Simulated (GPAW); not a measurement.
# AlAs (F-43m) in GPAW: notebook, part 2 of 2

GPAW 26.7.0. The steps go on from the part before.

### Step 3. Relaxation of cell and atoms, LDA, target pressure -2 GPa, at which the enthalpy is minimised

Contents of run.py:

```python
from ase import Atoms
from ase.filters import FrechetCellFilter
from ase.io import write
from ase.optimize import FIRE
from ase.units import GPa
from gpaw import GPAW, PW

atoms = Atoms(['As', 'Al'],
              cell=[[0.0, 2.8304, 2.8304],
                    [2.8304, 0.0, 2.8304],
                    [2.8304, 2.8304, 0.0]],
              scaled_positions=[[0.75, 0.75, 0.75],
                                [0.0, 0.0, 0.0]],
              pbc=True)

calc = GPAW(mode=PW(600),
            xc='LDA',
            kpts={'size': (8, 8, 8), 'gamma': True},
            occupations={'name': 'fermi-dirac', 'width': 0.05},
            nbands=11,
            convergence={'density': 1e-05, 'forces': 0.0001},
            maxiter=150,
            txt='gpaw.txt')
atoms.calc = calc
opt = FIRE(FrechetCellFilter(atoms, scalar_pressure=-2 * GPa), trajectory='relax.traj', logfile='-')
done = opt.run(fmax=0.02, steps=100)
calc.write('gs.gpw')
write('result.traj', atoms)
print('Converged:', done)
print('Cell:', atoms.cell.cellpar().round(4))
print('Volume:', round(atoms.get_volume(), 4))
print(atoms.get_scaled_positions().round(5))
```

Potentials or basis: the program's PAW data sets (release 1.2.1) made for this functional, pw.

Started as:

```bash
> OMP_NUM_THREADS=1 python run.py
```

gpaw.txt:

```text
__  _  _
 | _ |_)|_||  |
 |__||  | ||/\| - 26.7.0

Input parameters:
  mode=PW(ecut=600.0),
  convergence={'density': 1e-05, 'forces': 0.0001},
  kpts=MonkhorstPack(size=(8, 8, 8), gamma=True),
  maxiter=150,
  nbands=11,
  occupations=Occupations(name='fermi-dirac', width=0.05),
  xc=XC(name='LDA')

Diagonalizing LCAO Hamiltonian
Converting LCAO to pw mode

                    As

       Al

Atoms  # Å, Bohr magnetons
|   | symbol |        x |        y |        z |    initial magnetic moments |
|---|--------|----------|----------|----------|-----------------------------|
| 0 |     As | 4.245600 | 4.245600 | 4.245600 | ( 0.0000,  0.0000,  0.0000) |
| 1 |     Al | 0.000000 | 0.000000 | 0.000000 | ( 0.0000,  0.0000,  0.0000) |

Unit cell  # Å
| periodic |        x |        y |        z |  lengths |    angles |
|----------|----------|----------|----------|----------|-----------|
|      yes | 0.000000 | 2.830400 | 2.830400 | 4.002790 | 60.000000 |
|      yes | 2.830400 | 0.000000 | 2.830400 | 4.002790 | 60.000000 |
|      yes | 2.830400 | 2.830400 | 0.000000 | 4.002790 | 60.000000 |
[... 209 lines left out ...]
Gap: 1.343 eV
Transition (v -> c):
  (s=0, k=0, n=3, [0.00, 0.00, 0.00]) -> (s=0, k=24, n=4, [0.50, 0.50, 0.00])
Direct/indirect transitions are different
Direct gap: 1.869 eV
Transition at: (s=0, k=0, n=3, [0.00, 0.00, 0.00])

[... 1253 lines left out ...]
|      yes | 2.846726 |  2.846726 | -0.000000 | 4.025879 | 60.000000 |

Number of symmetries: 24
Symmetry operations  # r_c * U_cc + t_c -> r_c
|    | kind |            matrix            |
|----|------|------------------------------|
|  0 |  E   |  1, 0, 0,  0, 1, 0,  0, 0, 1 |
|  1 |  σ   |  1, 0, 0,  0, 0, 1,  0, 1, 0 |
|  2 |  σ   |  1, 0,-1,  0, 1,-1,  0, 0,-1 |
|  3 |  C3  |  1, 0,-1,  0, 0,-1,  0, 1,-1 |
|  4 |  C3  |  1,-1, 0,  0,-1, 1,  0,-1, 0 |
|  5 |  σ   |  1,-1, 0,  0,-1, 0,  0,-1, 1 |
|  6 |  σ   |  0, 1, 0,  1, 0, 0,  0, 0, 1 |
|  7 |  C3  |  0, 1, 0,  0, 0, 1,  1, 0, 0 |
|  8 |  C2  |  0, 1,-1,  1, 0,-1,  0, 0,-1 |
[... 217 lines left out ...]
Atoms  # Å, Bohr magnetons
|   | symbol |        x |        y |         z |    initial magnetic moments |
|---|--------|----------|----------|-----------|-----------------------------|
| 0 |     As | 4.269719 | 4.269719 |  4.269719 | ( 0.0000,  0.0000,  0.0000) |
| 1 |     Al | 0.000000 | 0.000000 | -0.000000 | ( 0.0000,  0.0000,  0.0000) |

Unit cell  # Å
| periodic |        x |         y |         z |  lengths |    angles |
|----------|----------|-----------|-----------|----------|-----------|
|      yes | 0.000000 |  2.846480 |  2.846480 | 4.025530 | 60.000000 |
|      yes | 2.846480 | -0.000000 |  2.846480 | 4.025530 | 60.000000 |
|      yes | 2.846480 |  2.846480 | -0.000000 | 4.025530 | 60.000000 |

Number of symmetries: 24
Symmetry operations  # r_c * U_cc + t_c -> r_c
|    | kind |            matrix            |
|----|------|------------------------------|
|  0 |  E   |  1, 0, 0,  0, 1, 0,  0, 0, 1 |
|  1 |  σ   |  1, 0, 0,  0, 0, 1,  0, 1, 0 |
|  2 |  σ   |  1, 0,-1,  0, 1,-1,  0, 0,-1 |
|  3 |  C3  |  1, 0,-1,  0, 0,-1,  0, 1,-1 |
|  4 |  C3  |  1,-1, 0,  0,-1, 1,  0,-1, 0 |
|  5 |  σ   |  1,-1, 0,  0,-1, 0,  0,-1, 1 |
|  6 |  σ   |  0, 1, 0,  1, 0, 0,  0, 0, 1 |
|  7 |  C3  |  0, 1, 0,  0, 0, 1,  1, 0, 0 |
|  8 |  C2  |  0, 1,-1,  1, 0,-1,  0, 0,-1 |
[... 199 lines left out ...]
Stress tensor  # eV/Ang^3
|         x |        y |         z |
|-----------|----------|-----------|
|  0.013315 | 0.000000 | -0.000000 |
|  0.000000 | 0.013315 |  0.000000 |
| -0.000000 | 0.000000 |  0.013315 |

Forces  # eV/Ang
|        x |        y |       z |
|----------|----------|---------|
| -0.00000 |  0.00000 | 0.00000 |  # As   0
|  0.00000 | -0.00000 | 0.00000 |  # Al   1

# Writing to gs.gpw (mode='')
```

stdout:

```text
Step          Energy          fmax
FIRE:    0      -11.069894        0.147517
FIRE:    1      -11.070499        0.125418
FIRE:    2      -11.071365        0.084849
FIRE:    3      -11.072003        0.032276
FIRE:    4      -11.072057        0.024258
FIRE:    5      -11.072062        0.023395
FIRE:    6      -11.072069        0.021679
FIRE:    7      -11.072079        0.019184
Converged: True
Cell: [ 4.0255  4.0255  4.0255 60.     60.     60.    ]
Volume: 46.1269
[[0.75 0.75 0.75]
 [0.   0.   0.  ]]
```

Results:

| Item | Value |
| --- | --- |
| Free energy | -10.4963 eV |
| Relaxed volume | 23.06 Å³/atom |
| Relaxed cell | a = 4.026 Å, b = 4.026 Å, c = 4.026 Å, α = 60.00°, β = 60.00°, γ = 60.00° |
| Space group after relaxing (to 0.05 Å) | F-43m (No. 216) |
| Energy change on relaxing (the enthalpy is what falls) | +3.8 meV/atom |
| Ionic steps | 8 |
| Pressure after relaxing | -2.1 GPa |
| Band gap on the k mesh | 1.37 eV, indirect (least direct gap 1.74 eV) |

The path:
| step | energy change (eV) | largest force (eV/Å) | pressure (GPa) | volume (Å³) |
| --- | --- | --- | --- | --- |
| 1 | 0.0000 | 0.0000 | -0.96 | 45.35 |
| 2 | 0.0006 | 0.0000 | -1.12 | 45.45 |
| 3 | 0.0021 | 0.0000 | -1.40 | 45.64 |
| 4 | 0.0045 | 0.0000 | -1.77 | 45.88 |
| 5 | 0.0078 | 0.0000 | -2.17 | 46.15 |
| 6 | 0.0078 | 0.0000 | -2.16 | 46.15 |
| 7 | 0.0077 | 0.0000 | -2.15 | 46.14 |
| 8 | 0.0075 | 0.0000 | -2.13 | 46.13 |

Final structure:
```
As Al
1.0
     0.00000    2.84648    2.84648
     2.84648    0.00000    2.84648
     2.84648    2.84648    0.00000
As Al
1 1
Cartesian
  4.2697 4.2697 4.2697
  0.0000 0.0000 0.0000
```

Caveat: the real-space grid changes only in steps as the cell moves.

### Step 4. Relaxation of cell and atoms, PBEsol, target pressure 10 GPa, at which the enthalpy is minimised

run.py: that of step 3 with these lines changed.

```diff
@@ -3,5 +3,7 @@
 from ase.io import write
-from ase.optimize import FIRE
+from ase.optimize import BFGS
 from ase.units import GPa
-from gpaw import GPAW, PW
+from gpaw import GPAW, PW, setup_paths
+
+setup_paths.insert(0, '.')
 
@@ -16,3 +18,3 @@
 calc = GPAW(mode=PW(600),
-            xc='LDA',
+            xc='PBEsol',
             kpts={'size': (8, 8, 8), 'gamma': True},
@@ -24,4 +26,4 @@
 atoms.calc = calc
-opt = FIRE(FrechetCellFilter(atoms, scalar_pressure=-2 * GPa), trajectory='relax.traj', logfile='-')
-done = opt.run(fmax=0.02, steps=100)
+opt = BFGS(FrechetCellFilter(atoms, scalar_pressure=10 * GPa), trajectory='relax.traj', logfile='-')
+done = opt.run(fmax=0.01, steps=40)
 calc.write('gs.gpw')
```

Potentials or basis: PAW data sets generated in the run's folder for this functional, pw.

Started as:

```bash
> gpaw-setup -f PBEsol Al As
> OMP_NUM_THREADS=1 python run.py
```

gpaw.txt:

```text
__  _  _
 | _ |_)|_||  |
 |__||  | ||/\| - 26.7.0

Input parameters:
  mode=PW(ecut=600.0),
  convergence={'density': 1e-05, 'forces': 0.0001},
  kpts=MonkhorstPack(size=(8, 8, 8), gamma=True),
  maxiter=150,
  nbands=11,
  occupations=Occupations(name='fermi-dirac', width=0.05),
  xc=XC(name='PBEsol')

Diagonalizing LCAO Hamiltonian
Converting LCAO to pw mode

                    As

       Al

Atoms  # Å, Bohr magnetons
|   | symbol |        x |        y |        z |    initial magnetic moments |
|---|--------|----------|----------|----------|-----------------------------|
| 0 |     As | 4.245600 | 4.245600 | 4.245600 | ( 0.0000,  0.0000,  0.0000) |
| 1 |     Al | 0.000000 | 0.000000 | 0.000000 | ( 0.0000,  0.0000,  0.0000) |

Unit cell  # Å
| periodic |        x |        y |        z |  lengths |    angles |
[... 753 lines left out ...]
|  3 |  C3  |  1, 0,-1,  0, 0,-1,  0, 1,-1 |
|  4 |  C3  |  1,-1, 0,  0,-1, 1,  0,-1, 0 |
|  5 |  σ   |  1,-1, 0,  0,-1, 0,  0,-1, 1 |
|  6 |  σ   |  0, 1, 0,  1, 0, 0,  0, 0, 1 |
|  7 |  C3  |  0, 1, 0,  0, 0, 1,  1, 0, 0 |
|  8 |  C2  |  0, 1,-1,  1, 0,-1,  0, 0,-1 |
[... 148 lines left out ...]
SCF iterations
|iter     | |      energy | eigst |  dens |force |
|---------|-|-------------|-------|-------|------|
|iter:   1| |   -9.914453 | -3.18 |       |      |
|iter:   2| |   -9.914313 | -5.71 | -2.29 |      |
|iter:   3| |   -9.913524c| -4.55 | -2.33 |      |
|iter:   4| |   -9.913494c| -6.02 | -3.03 |      |
|iter:   5| |   -9.913491c| -7.00 | -3.52 |      |
|iter:   6| |   -9.913491c| -7.42c| -4.12 |      |
|iter:   7| |   -9.913491c| -8.08c| -5.19c|      |
|iter:   8| |   -9.913491c| -8.87c| -5.59c|-16.48c|

Converged in 8 steps
Energy contributions relative to reference atoms: (reference = -68049.570806)

Energy contributions:
  Kinetic:          30.383328
  Coulomb:         -26.269544
  Zero:             -0.024227
  External:          0.000000
  Xc:              -14.003047
  Entropy:          -0.000000
  Spinorbit:         0.000000
  ----------------------------
  Free energy:      -9.913491
  Extrapolated:     -9.913491
[... 26 lines left out ...]
Stress tensor  # eV/Ang^3
|         x |         y |         z |
|-----------|-----------|-----------|
| -0.062122 | -0.000000 | -0.000000 |
| -0.000000 | -0.062122 | -0.000000 |
| -0.000000 | -0.000000 | -0.062122 |

Forces  # eV/Ang
|        x |       y |        z |
|----------|---------|----------|
|  0.00000 | 0.00000 | -0.00000 |  # As   0
| -0.00000 | 0.00000 |  0.00000 |  # Al   1

# Writing to gs.gpw (mode='')
```

stdout:

```text
Step          Energy          fmax
BFGS:    0       -7.215636        1.294546
BFGS:    1       -7.277973        0.951103
BFGS:    2       -7.345422        0.095567
BFGS:    3       -7.346061        0.006029
Converged: True
Cell: [ 3.8747  3.8747  3.8747 60.     60.     60.    ]
Volume: 41.1348
[[0.75 0.75 0.75]
 [0.   0.   0.  ]]
```

Results:

* Free energy: -9.9135 eV
* Relaxed volume: 20.57 Å³/atom
* Relaxed cell: a = 3.875 Å, b = 3.875 Å, c = 3.875 Å, α = 60.00°, β = 60.00°, γ = 60.00°
* Space group after relaxing (to 0.05 Å): F-43m (No. 216)
* Energy change on relaxing (the enthalpy is what falls): +66.3 meV/atom
* Ionic steps: 4
* Pressure after relaxing: 10.0 GPa
* Band gap on the k mesh: 1.13 eV, indirect (least direct gap 2.76 eV)

The path:
| step | energy change (eV) | largest force (eV/Å) | pressure (GPa) | volume (Å³) |
| --- | --- | --- | --- | --- |
| 1 | 0.0000 | 0.0000 | 0.85 | 45.35 |
| 2 | 0.0151 | 0.0000 | 3.09 | 44.11 |
| 3 | 0.1512 | 0.0000 | 10.75 | 40.85 |
| 4 | 0.1326 | 0.0000 | 9.95 | 41.13 |

Final structure:
```xyz
2
Lattice="0.0000 2.7398 2.7398 2.7398 0.0000 2.7398 2.7398 2.7398 0.0000" Properties=species:S:1:pos:R:3 pbc="T T T"
As    4.1098    4.1098    4.1098
Al    0.0000    0.0000    0.0000
```

Caveat: the real-space grid changes only in steps as the cell moves. A k mesh can miss the band edges.

### Step 5. Summary

| level | potentials or basis | cell | optimizer | fmax | max steps | target pressure | gap on the mesh (eV) | pressure (GPa) |
| --- | --- | --- | --- | --- | --- | --- | --- | --- |
| PBE | GPAW PAW data sets (gpaw-data 1.2.1), pw | relaxed | BFGS | 0.05 eV/Å | 40 | - | 1.50 | 0.1 |
| LDA | the program's PAW data sets (release 1.2.1) made for this functional, pw | relaxed to -2 GPa | FIRE | 0.02 eV/Å | 100 | -2 GPa | 1.37 | -2.1 |
| PBEsol | PAW data sets generated in the run's folder for this functional, pw | relaxed to 10 GPa | BFGS | 0.01 eV/Å | 40 | 10 GPa | 1.13 | 10.0 |

Alike in all rows: task relaxation of cell and atoms; no spin polarisation; k mesh 8 × 8 × 8; cutoff (eV) 600; smearing fermi-dirac 0.05 eV.

Caveats: the real-space grid changes only in steps as the cell moves.

Total energies depend on the potentials used, so only differences within one code and one set of settings carry meaning.
